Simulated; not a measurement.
# MoSe2: relaxation of the atoms with PBE

Aim: the relaxation of the atoms of MoSe2 with PBE.

Program: an electronic-structure code. These are calculated values, not measurements. Logs are shortened: lines on timing, memory, paths and dates and some standing lists are left out, and cuts for length are marked.

## (1) The slab as given

The cell holds a slab with vacuum, 12 atoms: a = 3.321 Å, b = 3.321 Å, c = 36.044 Å, α = 90.00°, β = 90.00°, γ = 120.00°.

## (2) Relaxation of the atoms, PBE

Contents of input.yaml:

```yaml
crystal:
  lattice:
    - [3.3211509288, 0.0, 0.0]
    - [-1.6605754644, 2.8762010742, 0.0]
    - [0.0, 0.0, 36.0444960177]
  atoms:
    - { symbol: Mo, position: [0.3333333333, 0.6666666667, 0.09443561] }
    - { symbol: Mo, position: [0.3333333333, 0.6666666667, 0.71745769] }
    - { symbol: Mo, position: [0.6666666667, 0.3333333333, 0.28254231] }
    - { symbol: Mo, position: [0.6666666667, 0.3333333333, 0.90556439] }
    - { symbol: Se, position: [0.6666666667, 0.3333333333, 0.04853547] }
    - { symbol: Se, position: [0.6666666667, 0.3333333333, 0.67161691] }
    - { symbol: Se, position: [0.3333333333, 0.6666666667, 0.2366364] }
    - { symbol: Se, position: [0.3333333333, 0.6666666667, 0.85966561] }
    - { symbol: Se, position: [0.6666666667, 0.3333333333, 0.14033439] }
    - { symbol: Se, position: [0.6666666667, 0.3333333333, 0.7633636] }
    - { symbol: Se, position: [0.3333333333, 0.6666666667, 0.32838309] }
    - { symbol: Se, position: [0.3333333333, 0.6666666667, 0.95146453] }
hamiltonian:
  xc: pbe
  pseudopotentials: { kind: paw }
kpoints:
  mp_grid: { grid: [7, 7, 1] }
scf:
  occupations: { method: fermi_dirac, width: 0.05 }
output:
  forces: true
  stress: true
  eigenvalues: true
  write_density: true
  write_potential: true
  elf: true
  volumetric_format: npy
relax:
  f_tol: 0.01
  max_steps: 40
```

Potentials or basis: built-in PAW.

Started as:

```sh
$ dft run input.yaml --threads 4 --pin off --max-ram 11264MiB --backend cpu --events-out ev --progress --plain --runs-dir out
```

The log of the run:

```text
Warning: output.stress: scf.convergence.dr2_threshold = 1e-7 eV (the SCF's general default) is looser than the 1.2e-9 eV advised for a printed stress (1e-10 eV for each atom of the cell: 12). What an SCF threshold leaves in a stress goes as its square root, and in the free energy as the threshold itself, and one threshold admits the most on a small cell: of the crystals measured, under no hybrid functional and no lock of the moments, on runs that ended without the residual-converged pass, on stresses that held no estimate of that error, the worst erred by over 100 MPa in a component at 1e-7 eV an atom and by under 5 at 1e-10. Every solve of this run answers to scf.convergence.dr2_threshold, and the tensor of one is reported: a single SCF on the reported geometry and on this run's grids (its basis.xc_grid and basis.ecutrho_ratio typed), with scf.convergence.dr2_threshold at 1.2e-9 eV or tighter, prints it and tightens no other solve. Else set scf.convergence.dr2_threshold to 1.2e-9 eV or tighter. The threshold is an SCF's pass mark: one that does not reach it within its budget of iterations ends unconverged, or closes short of it on a stop that the run arms, and scf.convergence.dr2_threshold's page says what that costs each kind of run
Warning: RAYON_NUM_THREADS=4 ignored (pool sized by the plan → 4); use --threads N
Engine: dft, aarch64-unknown-linux-gnu
Pseudopotentials: kind: paw
Pseudopotential: Mo, paw, valence charge 14, recommended cutoff 420 eV (normal), Mo.paw
Pseudopotential: Se, paw, valence charge 16, recommended cutoff 420 eV (normal), Se.paw
Functional definition: PBE
  parameter kappa = 0.804
[... 201 lines left out ...]
  k-point 2: bands = ["-53.9325", "-53.9325", "-53.9321", "-53.9321", "-40.4738", "-40.4738", "-40.4734", "-40.4734", "-40.4730", "-40.4730", "-40.4725", "-40.4725", "-40.4715", "-40.4715", "-40.4712", "-40.4712", "-40.4707", "-40.4707", "-40.4703", "-40.4703", "-40.4337", "-40.4337", "-40.4336", "-40.4336", "-40.4334", "-40.4334", "-40.4328", "-40.4328", "-40.4327", "-40.4327", "-40.4326", "-40.4326", "-40.4320", "-40.4320", "-40.4314", "-40.4314", "-40.4165", "-40.4164", "-40.4154", "-40.4154", "-40.4143", "-40.4143", "-40.4130", "-40.4130", "-28.0689", "-28.0689", "-28.0686", "-28.0686", "-28.0508", "-28.0508", "-28.0503", "-28.0503", "-27.9556", "-27.9556", "-27.9553", "-27.9553", "-6.3330", "-6.3260", "-6.3180", "-6.3115", "-5.7686", "-5.7592", "-5.7488", "-5.7407", "2.1991", "2.2358", "2.2793", "2.3152", "3.0601", "3.0783", "3.1067", "3.1403", "3.2456", "3.2869", "3.3214", "3.3429", "4.6459", "4.6480", "4.6503", "4.6522", "5.3096", "5.3727", "5.4519", "5.5207", "5.6502", "5.6529", "5.6559", "5.6584", "5.9767", "5.9929", "6.0083", "6.0184", "8.5906", "8.6752", "8.7875", "8.8956", "8.9842", "8.9915", "8.9998", "9.0063", "9.4549", "9.5652", "9.6925", "9.7973", "10.5933", "10.6067", "10.6217", "10.6337", "12.8900", "13.3714", "13.5060"]
  k-point 7: bands = ["-53.9226", "-53.9226", "-53.9222", "-53.9222", "-40.4725", "-40.4725", "-40.4719", "-40.4719", "-40.4717", "-40.4717", "-40.4710", "-40.4710", "-40.4709", "-40.4709", "-40.4707", "-40.4707", "-40.4701", "-40.4701", "-40.4698", "-40.4698", "-40.4346", "-40.4346", "-40.4340", "-40.4340", "-40.4336", "-40.4336", "-40.4333", "-40.4332", "-40.4330", "-40.4330", "-40.4329", "-40.4329", "-40.4321", "-40.4321", "-40.4317", "-40.4317", "-40.4156", "-40.4156", "-40.4145", "-40.4145", "-40.4133", "-40.4133", "-40.4121", "-40.4121", "-28.1160", "-28.1160", "-28.1157", "-28.1157", "-28.0479", "-28.0479", "-28.0475", "-28.0475", "-28.0257", "-28.0257", "-28.0252", "-28.0252", "-5.3868", "-5.3843", "-5.3818", "-5.3799", "-5.2420", "-5.2393", "-5.2366", "-5.2348", "2.0493", "2.0551", "2.0623", "2.0686", "2.1173", "2.1250", "2.1328", "2.1383", "3.3468", "3.3504", "3.3557", "3.3606", "3.6193", "3.6361", "3.6591", "3.6818", "3.8542", "3.8865", "3.9160", "3.9344", "4.9531", "4.9657", "4.9815", "4.9953", "6.7011", "6.7097", "6.7196", "6.7276", "8.5176", "8.5317", "8.5475", "8.5595", "9.4336", "9.4886", "9.5520", "9.6150", "9.6163", "9.6669", "9.6873", "9.7093", "10.9959", "11.0605", "11.1383", "11.2032", "13.2866", "13.3607", "13.4174"]
--- Relaxed structure (10 steps of the walk, 10 accepted, 0 SCFs on fresh bases) ---
  F+E_penalty+E_count = -63584.92459654 eV   max|allowed force component| = 4.310e-4 eV/Å
  atoms:
    - { symbol: Mo, position: [0.3333333333333333, 0.6666666666666666, 0.10478991893864752] }
    - { symbol: Mo, position: [0.33333333333333326, 0.6666666666666666, 0.685201046217379] }
    - { symbol: Mo, position: [0.6666666666666666, 0.3333333333333333, 0.3147989537826212] }
    - { symbol: Mo, position: [0.6666666666666666, 0.3333333333333333, 0.8952100810613524] }
    - { symbol: Se, position: [0.6666666666666666, 0.3333333333333333, 0.058495119975775875] }
    - { symbol: Se, position: [0.6666666666666666, 0.3333333333333333, 0.6389135042791918] }
    - { symbol: Se, position: [0.33333333333333337, 0.6666666666666666, 0.26850459636021295] }
    - { symbol: Se, position: [0.3333333333333333, 0.6666666666666666, 0.8489154307038369] }
    - { symbol: Se, position: [0.6666666666666666, 0.3333333333333333, 0.1510845692961631] }
    - { symbol: Se, position: [0.6666666666666666, 0.3333333333333333, 0.7314954036397872] }
    - { symbol: Se, position: [0.33333333333333337, 0.6666666666666666, 0.36108649572080814] }
    - { symbol: Se, position: [0.3333333333333333, 0.6666666666666666, 0.9415048800242244] }
```

rho_z.tsv:

```text
# z_ang	rho[e/angstrom^3]
# format = dft-planar-average/11
# lattice	3.321150929	0.000000000	0.000000000
# lattice	-1.660575464	2.876201074	0.000000000
# lattice	0.000000000	0.000000000	36.044496018
# sites	12
# site	42	0.000000000	1.917467383	3.777099816
# site	42	-0.000000000	1.917467383	24.697726382
# site	42	1.660575464	0.958733691	11.346769636
# site	42	1.660575464	0.958733691	32.267396202
# site	34	1.660575464	0.958733691	2.108427119
# site	34	1.660575464	0.958733691	23.029315261
# site	34	0.000000000	1.917467383	9.678112854
# site	34	-0.000000000	1.917467383	30.598728861
# site	34	1.660575464	0.958733691	5.445767156
# site	34	1.660575464	0.958733691	26.366383163
# site	34	0.000000000	1.917467383	13.015180757
# site	34	-0.000000000	1.917467383	33.936068899
0.000000	9.690727e-3
0.148331	1.057544e-2
0.296663	1.381656e-2
0.444994	1.966775e-2
0.593325	2.971851e-2
0.741656	4.544115e-2
[... 235 lines left out ...]
35.747833	1.381656e-2
35.896165	1.057544e-2
```

Wall time 57 s (4 threads of Arm Neoverse V2, shared host); peak memory 1.2 GiB.

Results:

```
Free energy               : -63584.9246 eV
Energy gained by relaxing : 4.0 meV/atom
Ionic steps               : 10
Band gap on the k mesh    : 1.61 eV, indirect (least direct gap 1.79 eV)
```

The path:
```tsv
step	energy change (eV)	largest force (eV/Å)
1	0.0000	0.2600
2	-0.0090	0.2525
3	-0.0284	0.0425
4	-0.0326	0.0188
5	-0.0400	0.0340
6	-0.0443	0.0148
7	-0.0465	0.0029
8	-0.0473	0.0046
9	-0.0474	0.0015
10	-0.0474	0.0004
```

Final structure:
```
Mo Se
1.0
     3.32115    0.00000    0.00000
    -1.66058    2.87620    0.00000
     0.00000    0.00000   36.04450
Mo Se
4 8
Direct
  0.33333 0.66667 0.10479
  0.33333 0.66667 0.68520
  0.66667 0.33333 0.31480
  0.66667 0.33333 0.89521
  0.66667 0.33333 0.05850
  0.66667 0.33333 0.63891
  0.33333 0.66667 0.26850
  0.33333 0.66667 0.84892
  0.66667 0.33333 0.15108
  0.66667 0.33333 0.73150
  0.33333 0.66667 0.36109
  0.33333 0.66667 0.94150
```

Caveat: odd divisions of the mesh miss points on the zone boundary, where band edges often lie, so the gap on the mesh can be too wide; without dispersion, layers of such crystals drift apart on relaxing, which shifts levels and gaps.
